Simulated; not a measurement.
# EuGe3Rh with basis.ecutrho_ratio, scf.occupations.width, scf.occupations.method changed

Computed with a plane-wave PAW code (scalar-relativistic, PAW set soft_2): PBEsol, collinear spin, 420 eV cutoff, k-mesh 10×10×10. These are the settings of the reference run.

Cell:

```xyz
5
Lattice="-2.1821 2.1821 4.9987 2.1821 -2.1821 4.9987 2.1821 2.1821 -4.9987" Properties=species:S:1:pos:R:3 pbc="T T T"
Eu    0.0000    0.0000    0.0304
Ge    2.1821    0.0000    2.4409
Ge    0.0000    2.1821    2.4409
Ge    0.0000    0.0000    5.8559
Rh    0.0000    0.0000    3.4861
```

The reference run of this cell is solved again as a single point with these keys changed:

| key | reference run | changed run |
| --- | --- | --- |
| basis.ecutrho_ratio | not typed | 9 |
| scf.occupations.width | 0.05 | not typed |
| scf.occupations.method | gaussian | tetrahedron |

Task: Does this change matter?

Result: 

| quantity | reference run | changed run |
| --- | --- | --- |
| energy, changed less reference (meV an atom) | 0 | 0.2 |
| pressure (GPa) | 0.0 | 0.0 |
| largest force (eV/Å) | 0.00 | 0.01 |
| gap on the mesh (eV) | 0.00 | 0.00 |
| moment of the cell (μB) | 6.73 | 6.73 |

The results hardly move, so these settings together matter little here. It took 23 iterations.

Caveats: the reference run: 4f shell without a U, which puts 4f levels too near the Fermi level; the reference run: open f or d shells may hold a state above the lowest; a single point, atoms not relaxed again; the program warns that forces and stress by tetrahedra needn't match the slope of the energy.

Of two timed runs behind this (inputs of 5 atoms), the shorter took 13 s of wall time and the longer 45 s, on 8 threads of AMD EPYC 9R45 (Zen 5). Among them: PBEsol cell relaxation, 45 s. Launch command: `dft run input.yaml --threads 8 --pin off --max-ram 14336MiB --backend cpu --events-out ev --progress --plain --runs-dir out`. The hosts were shared with other jobs. The program was a development build.
